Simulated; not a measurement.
# Sr2Si — ⁸⁷Sr nuclear quadrupole resonance

Cell: a COD entry whose atoms were relaxed with PBE, the cell held.

Space group Pnma (No. 62); a = 8.1300, b = 5.1600, c = 9.5400 Å.

```
site  Wyckoff  site symmetry       x       y       z
 Sr1       4c            .m.  0.8493  0.2500  0.0781
 Sr5       4c            .m.  0.9807  0.2500  0.6740
  Si       4c            .m.  0.2465  0.2500  0.1016
```

One atom of each set is listed.

Method: Kohn–Sham DFT, PBE, plane waves and PAW, scalar-relativistic, 420 eV cutoff, Γ-centred 4×6×3 k-points, Fermi–Dirac smearing 0.02 eV.

⁸⁷Sr: I = 9/2, Q = 305.0 mb (year-2017 value). Static lattice, zero field.

Task: At which frequencies do the ⁸⁷Sr NQR lines lie?

Result: For I = 9/2 and η = 0 the lines are |C_Q|/24 times 1, 2, 3 and 4; η shifts the lowest up most.

| site | atoms | V_zz (10²¹ V/m²) | C_Q (MHz) | η | line frequencies (MHz) |
| --- | --- | --- | --- | --- | --- |
| Sr1 | 4 | 2.77 | 20.4 | 0.19 | 1.09, 1.64, 2.53, 3.39 |
| Sr5 | 4 | 2.28 | 16.8 | 0.54 | 1.32, 1.65, 1.98, 2.74 |

Without spin–orbit coupling (the program notes it for Sr) the gradients can shift by some per cent, and by up to a factor of two, as the program warns. With a gap of 0.4 eV on this mesh, the gradients can still move by some per cent as the k-mesh gets denser.

Cost: the run behind this (12 atoms in its input) needed 1.8 min (wall time) on one thread of Intel Xeon Platinum 8259CL (Skylake/Cascade Lake). The command was `dft run input.yaml --threads 1 --pin off --max-ram 2560MiB --backend cpu --events-out ev --progress --plain --runs-dir out`. The host was shared, and the program was a development build.
